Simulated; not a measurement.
Input of a run:

The input input.yaml:

```yaml
crystal:
  lattice:
    - [1.517327, -2.19697, 0.0]
    - [1.517327, 2.19697, 0.0]
    - [0.0, 0.0, 4.187999]
  atoms:
    - { symbol: Pd, position: [0.497158, 0.488926, 0.499766] }
    - { symbol: Cu, position: [0.002975, 0.028267, 0.006807] }
kpoints:
  mp_grid: { grid: [11, 11, 7] }
scf:
  occupations: { method: fermi_dirac, width: 0.05 }
hamiltonian:
  xc: pbesol
  pseudopotentials: { kind: all_electron, lapw: { basis_error: 0.001 } }
output:
  forces: true
  stress: true
  eigenvalues: true
  populations: true
```

Potentials or basis: all-electron LAPW, scalar-relativistic.

The run is started by

```console
$ dft run input.yaml --threads 1 --pin off --max-ram 3072MiB --backend cpu --events-out ev --progress --plain --runs-dir out
```

(1) What does it give for the pressure?

(2) What does it give for the band gap on the k mesh?

(3) Predict the largest force.

## Answers

(1) -8.2 GPa.

(2) none (metal or under the smearing width).

(3) 0.314 eV/Å.

Cost: the PBEsol single point behind this (2 atoms in its input) took 3.8 min of wall time on one thread of Arm Neoverse V1, with a peak memory of 1.1 GiB. The host was shared with other jobs. The program was a development build.
